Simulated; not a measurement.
**Structure relaxation of Al5Rh2**

The calculation used an electronic-structure code, DFT PBE, scalar-relativistic, plane waves, PAW. Cutoff 420 eV, Γ-centred k mesh, Gaussian smearing, no spin polarisation in the final step.

The start is a database structure of Al5Rh2, space group P6_3/mmc (No. 194).

```
CELL_PARAMETERS angstrom
7.89879 0.00000 0.00000
-3.94940 6.84055 0.00000
0.00000 0.00000 7.82916
ATOMIC_POSITIONS crystal
Al 0.00000 0.00000 0.00000
Al 0.00000 0.00000 0.50000
Al 0.47181 0.94361 0.25000
Al 0.52819 0.47181 0.75000
Al 0.94361 0.47181 0.75000
Al 0.05639 0.52819 0.25000
Al 0.47181 0.52819 0.25000
Al 0.52819 0.05639 0.75000
Al 0.19190 0.38380 0.94016
Al 0.80810 0.19190 0.44016
Al 0.38380 0.19190 0.44016
Al 0.61620 0.80810 0.94016
Al 0.19190 0.80810 0.94016
Al 0.80810 0.61620 0.05984
Al 0.80810 0.19190 0.05984
Al 0.80810 0.61620 0.44016
Al 0.38380 0.19190 0.05984
Al 0.61620 0.80810 0.55984
Al 0.19190 0.38380 0.55984
Al 0.19190 0.80810 0.55984
Rh 0.33333 0.66667 0.75000
Rh 0.66667 0.33333 0.25000
Rh 0.12976 0.25951 0.25000
Rh 0.87024 0.12976 0.75000
Rh 0.25951 0.12976 0.75000
Rh 0.74049 0.87024 0.25000
Rh 0.12976 0.87024 0.25000
Rh 0.87024 0.74049 0.75000
```

Steps on the 6×6×6 mesh (28 atoms). 4 of 5 steps are shown, and the free energy counts from the last. Trial steps that were taken back and renewals of the plane-wave basis can be among the rows.

```tsv
step	ΔF (meV/atom)	V (Å³/atom)	P (GPa)	largest force component (eV/Å)
1	3.6	15.11	3.19	0.144
2	0.4	15.49	-0.64	0.016
3	0.2	15.42	-0.02	0.012
5	0.0	15.42	0.02	0.004
```

A final relaxation ran on a 6×6×6 mesh. The relaxed crystal, P6_3/mmc (No. 194):

Space group P6_3/mmc (No. 194). a = 7.948 Å, b = 7.948 Å, c = 7.891 Å, α = 90.00°, β = 90.00°, γ = 120.00°
| atom | site | symmetry | x | y | z |
| --- | --- | --- | --- | --- | --- |
| Al | 2a | -3m. | 0.0000 | 0.0000 | 0.0000 |
| Al | 6h | mm2 | 0.4710 | 0.9420 | 0.2500 |
| Al | 12k | .m. | 0.1926 | 0.3852 | 0.9414 |
| Rh | 2d | -6m2 | 0.3333 | 0.6667 | 0.7500 |
| Rh | 6h | mm2 | 0.1297 | 0.2594 | 0.2500 |

| Property | Result |
| --- | --- |
| Volume per atom | 15.42 Å³ |
| Density | 5.24 g/cm³ |
| Energy over the elements | -0.73 eV/atom |
| Gap on the 6×6×6 mesh | 0 eV (a metal) |

The zero of energy is the elements' standard structures at the same level; no fitted shifts are applied.

The final run used a 6×6×6 mesh on its 28-atom cell and 0.10 eV smearing. For metals, differences of a few meV/atom aren't resolved.

A structure relaxed within its symmetry needn't be a true minimum.

Cost: 2 runs of about 14 core-minutes in all, on Arm Neoverse V1 (shared hosts).